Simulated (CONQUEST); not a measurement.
# TaRu (P4/mmm) in CONQUEST: equation of state, part 2 of 2

CONQUEST 1.3. Earlier steps stand in the parts before.

## Step 3: Equation of state, PBE, 15.16 Å³/atom (volume scaled by 0.96)

File Conquest_input:

```
IO.Title TaRu
IO.Coordinates coords.dat
IO.FractionalAtomicCoords T
IO.Iprint 2
IO.Iprint_init 1
General.NumberOfSpecies 2
General.PseudopotentialType hamann
AtomMove.TypeOfRun static
AtomMove.FullStress T
Grid.PointsAlongX 32
Grid.PointsAlongY 32
Grid.PointsAlongZ 32
DM.SolutionMethod diagon
Diag.MPMesh T
Diag.GammaCentred T
Diag.MPMeshX 9
Diag.MPMeshY 9
Diag.MPMeshZ 8
Diag.kT 0.00183747
minE.SCTolerance 1e-6
SC.MaxIters 100
IO.AtomChargeOutput T
%block ChemicalSpeciesLabel
1 180.950 Ta
2 101.070 Ru
%endblock
```

File coords.dat:

```
    5.6913603291     0.0000000000     0.0000000000
    0.0000000000     5.6913603291     0.0000000000
    0.0000000000     0.0000000000     6.3177268770
2
  0.5000000000   0.5000000000   0.5000000000 1 T T T
  0.0000000000   0.0000000000   0.0000000000 2 T T T
```

Potentials or basis: PseudoDojo NC PBE, DZP, grid of 32 × 32 × 32 points.

On the command line:

```sh
$ OMP_NUM_THREADS=1 Conquest
```

The program printed:

```text
Simulation cell dimensions:     5.6914 a0 x     5.6914 a0 x     6.3177 a0

      Atomic coordinates (a0)
         Atom         X         Y         Z  Species
            1    2.8457    2.8457    3.1589        1
            2    0.0000    0.0000    0.0000        2

         Monkhorst-Pack mesh:   9 x   9 x   8 gamma-centred
        This calculation includes non-local pseudopotentials,
         with a maximum core radius of      7.92748506

    Job title: TaRu
    Job to be run: static calculation

    Ground state search:
      Support functions represented with PAO basis
      1:1 PAO to SF mapping
      Non-spin-polarised electrons
      Solving for the K matrix using diagonalisation
      Using Fermi-Dirac smearing

    Integration grid size:     32 x   32 x   32

    Integration grid spacing:  0.178 a0 x 0.178 a0 x 0.197 a0

    Number of species:  2
    --------------------------------------------------------
    |   #  mass (au)  Charge (e)  SF Rad (a0)  NSF  Label  |
    --------------------------------------------------------
    |   1    180.950      13.000        8.095   19  Ta     |
    |   2    101.070      16.000        8.292   19  Ru     |
    --------------------------------------------------------
          SCF tolerance:                 0.00000100
          SCF iterations:               100

    The functional used will be GGA PBE96

           radial cut-off to be used is taken to be max PAO cut-off radius for this species:    7.792311

           greatest ang. mom. for making density from PAOs:  2

           radial cut-off to be used is taken to be max PAO cut-off radius for this species:    7.927485

           greatest ang. mom. for making density from PAOs:  2
    Minimum blocs/proc is      512. Maximum blocs/proc is      512
    set_atom_dens: In set_atomic_density, electrons :      29.000000000000
 matrix_size & matrix_size_padH =           38          38

    Screened ion int: energy:    -124.068970667239 Ha

    new_SC_potl: Starting.  Tolerance:  0.10000E-05

    PulayMixSC: Starting Pulay mixing, A_up =  0.500 A_dn =  0.500
    PulayMixSC: Spin non-polarised calculation.
          Harris-Foulkes Energy            :      -166.213794824737050 Ha
          GroundState Energy (E-(1/2)TS)   :      -166.214111509943052 Ha
          Free Energy (E-TS)               :      -166.214428195149054 Ha
          DFT Total Energy                 :      -166.105880889078037 Ha
          Total number of electrons        :        28.999999999998902
    PulayMixSC: Pulay iteration     1 residual:              0.56435E-02
          Harris-Foulkes Energy            :      -166.245629792871142 Ha
          GroundState Energy (E-(1/2)TS)   :      -166.245889901821499 Ha
          Free Energy (E-TS)               :      -166.246150010771885 Ha
          DFT Total Energy                 :      -165.857366355564835 Ha
          Total number of electrons        :        29.000013649095486
    PulayMixSC: Pulay iteration     2 residual:              0.73646E-02
          Harris-Foulkes Energy            :      -166.191133458867284 Ha
          GroundState Energy (E-(1/2)TS)   :      -166.191486999498039 Ha
          Free Energy (E-TS)               :      -166.191840540128794 Ha
          DFT Total Energy                 :      -166.126038132611711 Ha
          Total number of electrons        :        29.000016473379404
    PulayMixSC: Pulay iteration     3 residual:              0.33871E-02
          Harris-Foulkes Energy            :      -166.181908776432408 Ha
          GroundState Energy (E-(1/2)TS)   :      -166.182285440574418 Ha
          Free Energy (E-TS)               :      -166.182662104716456 Ha
          DFT Total Energy                 :      -166.180654690667438 Ha
          Total number of electrons        :        29.000024061868494
    PulayMixSC: Pulay iteration     4 residual:              0.54029E-03
          Harris-Foulkes Energy            :      -166.181689625494215 Ha
          GroundState Energy (E-(1/2)TS)   :      -166.182086115747808 Ha
          Free Energy (E-TS)               :      -166.182482606001429 Ha
          DFT Total Energy                 :      -166.181596727976171 Ha
          Total number of electrons        :        29.000029413798611
    PulayMixSC: Pulay iteration     5 residual:              0.13654E-03
          Harris-Foulkes Energy            :      -166.181676017706820 Ha
          GroundState Energy (E-(1/2)TS)   :      -166.182071286474553 Ha
          Free Energy (E-TS)               :      -166.182466555242286 Ha
          DFT Total Energy                 :      -166.181653836884834 Ha
          Total number of electrons        :        29.000030169112623
    PulayMixSC: Pulay iteration     6 residual:              0.58920E-04
          Harris-Foulkes Energy            :      -166.181675542310018 Ha
          GroundState Energy (E-(1/2)TS)   :      -166.182069503223005 Ha
          Free Energy (E-TS)               :      -166.182463464135992 Ha
          DFT Total Energy                 :      -166.181675527960152 Ha
          Total number of electrons        :        29.000028922121309
    PulayMixSC: Pulay iteration     7 residual:              0.35285E-05
          Harris-Foulkes Energy            :      -166.181675558980658 Ha
          GroundState Energy (E-(1/2)TS)   :      -166.182069482187330 Ha
          Free Energy (E-TS)               :      -166.182463405394003 Ha
          DFT Total Energy                 :      -166.181675553702519 Ha
          Total number of electrons        :        29.000030903538928
    PulayMixSC: Pulay iteration     8 residual:              0.10711E-05
          Harris-Foulkes Energy            :      -166.181675119407657 Ha
          GroundState Energy (E-(1/2)TS)   :      -166.182069057470244 Ha
          Free Energy (E-TS)               :      -166.182462995532831 Ha
          DFT Total Energy                 :      -166.181675119287661 Ha
          Total number of electrons        :        29.000030952159484
    PulayMixSC: Pulay iteration     9 residual:              0.24756E-06
    PulayMixSC: Reached SCF tolerance of  0.24756E-06 after      9 iterations
      | Number of electrons      =        29.000031
      |* band energy as 2Tr[K.H] =       -35.777811302859433 Ha
      |  screened ion-ion energy =      -124.068970667239327 Ha
      |  Ha correction           =         1.302430816524785 Ha
      |  XC correction           =        -7.637320895668128 Ha
      | GS Energy as E-(1/2)TS   =      -166.182069057470244 Ha
      | Free Energy as E-TS      =      -166.182462995532831 Ha
      |* Harris-Foulkes energy   =      -166.181675119407657 Ha
      |* DFT total energy        =      -166.181675119287661 Ha
      |  estimated accuracy      =        -0.000000000119996 Ha

    force: Forces on atoms (Ha/a0)
    force:  Atom   X              Y              Z
    force:     1  -0.0000000000  -0.0000000000  -0.0000000000
    force:     2  -0.0000000000  -0.0000000000  -0.0000000000

    force: Maximum force :        0.00000000(Ha/a0) on atom         2 in z direction
    force: Force Residual:        0.00000000 Ha/a0
    force: Total stress:        -17.84472017     0.00000000     0.00000000 GPa
                             0.00000000   -17.84472017     0.00000000
                             0.00000000     0.00000000   -17.58343434
    force: Average pressure:     17.75762489 GPa

    force: Finished force
    get_E_and_F: Change in energy during last step of electronic optimisation:  0.43957E-06

    BIBLIOGRAPHY: Please consider citing the following references in the conquest.bib file

    CONQUEST:         Bowler2002pt, Miyazaki2004, Nakata2020
    Basis:            Bowler2019
    DM:               Bowler:2006xr
    Pseudopotentials: Hamann2013, Bowler2019
    XC functional:    Perdew1996
```

Results:

```
Free energy            : -4522.0552 eV
Pressure               : 17.8 GPa
Band gap on the k mesh : none (metal or under the smearing width)
Mulliken charges       : Ta +0.61; Ru -0.61 e
```

Caveat: Mulliken charges move with the basis; the basis of atomic orbitals isn't converged, which shifts pressures, moduli and gaps.

## Step 4: Equation of state, PBE, 15.48 Å³/atom (volume scaled by 0.98)

Conquest_input is that of step 3.

File coords.dat:

```
    5.7306123303     0.0000000000     0.0000000000
    0.0000000000     5.7306123303     0.0000000000
    0.0000000000     0.0000000000     6.3612987839
2
  0.5000000000   0.5000000000   0.5000000000 1 T T T
  0.0000000000   0.0000000000   0.0000000000 2 T T T
```

On the command line:

```sh
$ OMP_NUM_THREADS=1 Conquest
```

The run converged. Its results:

```yaml
Free_energy: -4522.1123 eV
Pressure: 11.3 GPa
Band_gap_on_the_k_mesh: none (metal or under the smearing width)
Mulliken_charges: Ta +0.58; Ru -0.58 e
```

Caveat: Mulliken charges move with the basis; the basis of atomic orbitals isn't converged, which shifts pressures, moduli and gaps.

## Step 5: Equation of state, PBE, 15.79 Å³/atom

Conquest_input is that of step 4.

File coords.dat:

```
    5.7693338585     0.0000000000     0.0000000000
    0.0000000000     5.7693338585     0.0000000000
    0.0000000000     0.0000000000     6.4042818364
2
  0.5000000000   0.5000000000   0.5000000000 1 T T T
  0.0000000000   0.0000000000   0.0000000000 2 T T T
```

On the command line:

```sh
$ OMP_NUM_THREADS=1 Conquest
```

The run converged. Its results:

```
Free energy            : -4522.1458 eV
Pressure               : 5.6 GPa
Band gap on the k mesh : none (metal or under the smearing width)
Mulliken charges       : Ta +0.56; Ru -0.56 e
```

Caveat: Mulliken charges move with the basis; the basis of atomic orbitals isn't converged, which shifts pressures, moduli and gaps.

## Step 6: Equation of state, PBE, 16.11 Å³/atom (volume scaled by 1.02)

Conquest_input is that of step 5.

File coords.dat:

```
    5.8075424810     0.0000000000     0.0000000000
    0.0000000000     5.8075424810     0.0000000000
    0.0000000000     0.0000000000     6.4466955349
2
  0.5000000000   0.5000000000   0.5000000000 1 T T T
  0.0000000000   0.0000000000   0.0000000000 2 T T T
```

Potentials or basis: PseudoDojo NC PBE, DZP, grid of 32 × 32 × 32 points.

On the command line:

```sh
$ OMP_NUM_THREADS=1 Conquest
```

The run converged. Its results:

```
Free energy            : -4522.1566 eV
Pressure               : 0.2 GPa
Band gap on the k mesh : none (metal or under the smearing width)
Mulliken charges       : Ta +0.53; Ru -0.53 e
```

Caveat: Mulliken charges move with the basis; the basis of atomic orbitals isn't converged, which shifts pressures, moduli and gaps.

## Step 7: Equation of state, PBE, 16.43 Å³/atom (volume scaled by 1.04)

Conquest_input is that of step 6.

File coords.dat:

```
    5.8452548526     0.0000000000     0.0000000000
    0.0000000000     5.8452548526     0.0000000000
    0.0000000000     0.0000000000     6.4885583671
2
  0.5000000000   0.5000000000   0.5000000000 1 T T T
  0.0000000000   0.0000000000   0.0000000000 2 T T T
```

On the command line:

```sh
$ OMP_NUM_THREADS=1 Conquest
```

Results (log left out):

```
Free energy            : -4522.1475 eV
Pressure               : -4.6 GPa
Band gap on the k mesh : none (metal or under the smearing width)
Mulliken charges       : Ta +0.50; Ru -0.50 e
```

Caveat: Mulliken charges move with the basis; the basis of atomic orbitals isn't converged, which shifts pressures, moduli and gaps.

## Step 8: Equation of state, PBE, 16.74 Å³/atom (volume scaled by 1.06)

Conquest_input is that of step 7.

File coords.dat:

```
    5.8824867790     0.0000000000     0.0000000000
    0.0000000000     5.8824867790     0.0000000000
    0.0000000000     0.0000000000     6.5298878788
2
  0.5000000000   0.5000000000   0.5000000000 1 T T T
  0.0000000000   0.0000000000   0.0000000000 2 T T T
```

On the command line:

```sh
$ OMP_NUM_THREADS=1 Conquest
```

It converged, with:

```yaml
Free_energy: -4522.1205 eV
Pressure: -9.1 GPa
Band_gap_on_the_k_mesh: none (metal or under the smearing width)
Mulliken_charges: Ta +0.48; Ru -0.48 e
```

Caveat: Mulliken charges move with the basis; the basis of atomic orbitals isn't converged, which shifts pressures, moduli and gaps.

## Step 9: Equation of state, PBE

Potentials or basis: PseudoDojo NC PBE, DZP, grid of 32 × 32 × 32 points.

No new run: the results of the series are fitted here.

What came out:

```yaml
Equilibrium_volume: 16.12 Å³/atom
Bulk_modulus_at_fixed_shape_and_positions: 257 GPa
Pressure_derivative_of_the_bulk_modulus: 4.1
```

Energy against volume, from the lowest point:
```
volume (Å³/atom)  energy (meV/atom)
          14.846              93.07
          15.162              50.71
          15.478              22.17
          15.794               5.42
          16.110               0.00
          16.426               4.53
          16.742              18.03
```

Caveat: the DZP basis gives volumes some 2 % larger than converged bases do, and moduli off by several per cent; the cell was scaled at fixed shape and fractional positions, which overstates the stiffness of a crystal with free parameters, most of all of layers and chains; the basis of atomic orbitals isn't converged, which shifts pressures, moduli and gaps.
